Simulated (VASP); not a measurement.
A run of VASP 6.6.1:

Contents of INCAR:

```
SYSTEM = SnS
ALGO = Normal
EDIFF = 1E-8
ENCUT = 600
IBRION = 8
ISIF = 2
ISMEAR = 0
LASPH = .True.
LCHARG = .False.
LEPSILON = .True.
LREAL = .False.
LWAVE = .False.
NELM = 100
NSW = 1
PREC = Accurate
SIGMA = 0.02
```

Contents of KPOINTS:

```
k-points
0
Gamma
  4 4 1
  0 0 0
```

POSCAR

```
SnS
1.0
    4.0075700000     -0.0004700000      0.0118600000
    0.0001500000      4.0087600000      0.0107600000
    0.1548600000      1.5361700000     10.7894600000
Sn S
2 2
Direct
    0.2554600000      0.3012000000      0.3668600000
    0.7445400000      0.6988000000      0.6331400000
    0.2453700000      0.2102700000      0.6022000000
    0.7546300000      0.7897300000      0.3978000000
```

Potentials or basis: VASP PAW LDA potentials, release 64 (Sn_d, S).

Command:

```sh
$ cat potpaw_LDA.64/Sn_d/POTCAR potpaw_LDA.64/S/POTCAR > POTCAR
$ mpirun -np 1 vasp_std > vasp.out
```

Hardware: 1 thread of Intel(R) Xeon(R) 6975P-C (Granite Rapids) (shared host).

Estimate the wall time of this run.

Run time: 12 min on 1 thread of Intel(R) Xeon(R) 6975P-C (Granite Rapids), on a shared host, peak memory 0.4 GiB. Counts: scf iterations 272, k points 10.
